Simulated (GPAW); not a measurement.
Input of a GPAW 26.7.0 run:

File run.py:

```python
from ase import Atoms
from ase.eos import EquationOfState
from ase.io import Trajectory
from ase.units import GPa
from ase.parallel import parprint
from gpaw import GPAW, PW

atoms = Atoms(['V', 'V', 'Cl', 'Cl', 'O', 'O'],
              cell=[[3.3, 0.0, 0.0],
                    [0.0, 3.78, 0.0],
                    [0.0, 0.0, 7.91]],
              scaled_positions=[[0.5, 0.0, 0.8852],
                                [0.0, 0.5, 0.1148],
                                [0.0, 0.0, 0.6721],
                                [0.5, 0.5, 0.3279],
                                [0.0, 0.0, 0.0458],
                                [0.5, 0.5, 0.9542]],
              pbc=True)
atoms.set_initial_magnetic_moments([2.0, 2.0, 0.0, 0.0, 0.0, 0.0])

traj = Trajectory('eos.traj', 'w')
volumes, energies = [], []
for x in [0.94, 0.96, 0.98, 1.0, 1.02, 1.04, 1.06]:
    a = atoms.copy()
    a.set_cell(atoms.cell * x**(1 / 3), scale_atoms=True)
    calc = GPAW(mode=PW(800),
                xc='LDA',
                kpts={'size': (5, 5, 3), 'gamma': True},
                occupations={'name': 'fermi-dirac', 'width': 0.05},
                nbands=46,
                convergence={'density': 1e-05, 'energy': 1e-05},
                maxiter=150,
                txt=f'eos-{x:.2f}.txt')
    a.calc = calc
    energies.append(a.get_potential_energy(force_consistent=True))
    volumes.append(a.get_volume())
    p = -a.get_stress()[:3].mean() / GPa
    calc.write(f'eos-{x:.2f}.gpw')
    traj.write(a)
    parprint(f'{x:.2f} {volumes[-1]:10.4f} A^3 {energies[-1]:14.6f} eV {p:9.3f} GPa', flush=True)

v0, e0, B = EquationOfState(volumes, energies, eos='birchmurnaghan').fit()
parprint(f'V0 = {v0:.4f} A^3, E0 = {e0:.6f} eV, B0 = {B / GPa:.2f} GPa')
```

Potentials or basis: the program's PAW data sets (release 1.2.1) made for this functional, pw.

Run with:

```bash
$ OMP_NUM_THREADS=1 mpirun -n 4 gpaw python run.py
```

Q: Predict the bulk modulus at fixed shape and positions.

A: 129 GPa.

Q: Predict the pressure derivative of the bulk modulus.

A: 4.4.

Energy against volume, from the lowest point:
| volume (Å³/atom) | energy (meV/atom) |
| --- | --- |
| 15.458 | 0.00 |
| 15.787 | 0.91 |
| 16.116 | 7.02 |
| 16.445 | 17.77 |
| 16.774 | 32.68 |
| 17.103 | 51.29 |
| 17.432 | 73.22 |

Caveat: the k mesh is coarse (spacing up to 0.38 Å⁻¹), so the values aren't converged; the cell was scaled at fixed shape and fractional positions, which overstates the stiffness of a crystal with free parameters, most of all of layers and chains.

Cost: the LDA equation of state behind this (6 atoms in its input) took 7.8 min (wall time) on 4 MPI ranks of Arm Neoverse V1. The host was shared with other jobs, which can slow a run.
